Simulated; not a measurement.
**From the elastic tensor of GaAs to moduli and sound speeds**

The calculation used DFT PBEsol, scalar-relativistic, plane waves, PAW. Settings: 420 eV plane-wave cutoff, Γ-centred 12×12×6 mesh, fixed occupations. No spin polarisation.

The structure is hexagonal, space group P6_3mc (No. 186). The conventional cell has a = 3.988 Å, b = 3.988 Å, c = 6.575 Å, α = 90.00°, β = 90.00°, γ = 120.00°. Around Ga (site symmetry 3m) lie 4 As at 2.45 to 2.46 Å. As (site symmetry 3m) has 4 Ga at 2.45 to 2.46 Å as nearest neighbours.

Relaxed-ion constants (GPa, on the Cartesian axes of the calculation):
```
131.6  44.7  28.9   0.0   0.0   0.0
 44.7 131.6  28.9   0.0   0.0   0.0
 28.9  28.9 153.4   0.0   0.0   0.0
  0.0   0.0   0.0  34.6   0.0   0.0
  0.0   0.0   0.0   0.0  34.6   0.0
  0.0   0.0   0.0   0.0   0.0  43.5
```

Density 5.304 g/cm³; 4 atoms in 90.57 Å³.

The values that follow are for a polycrystal of randomly turned grains, by Hill's mean where one number stands.

```json
{
 "Bulk modulus, Voigt / Reuss / Hill": "69.1 / 69.0 / 69.1 GPa",
 "Shear modulus, Voigt / Reuss / Hill": "43.5 / 41.6 / 42.6 GPa",
 "Young's modulus": "106 GPa",
 "Poisson ratio": "0.244",
 "Pugh ratio B/G": "1.62",
 "Universal anisotropy index": "0.22",
 "Longitudinal and transverse sound speeds": "4870 and 2833 m/s",
 "Debye temperature from the mean sound speed": "331 K"
}
```

This wurtzite form isn't the usual stable structure of the compound.

Cost: 1 run of about 7.9 core-minutes, on AMD EPYC 9R45 (Zen 5) (shared hosts).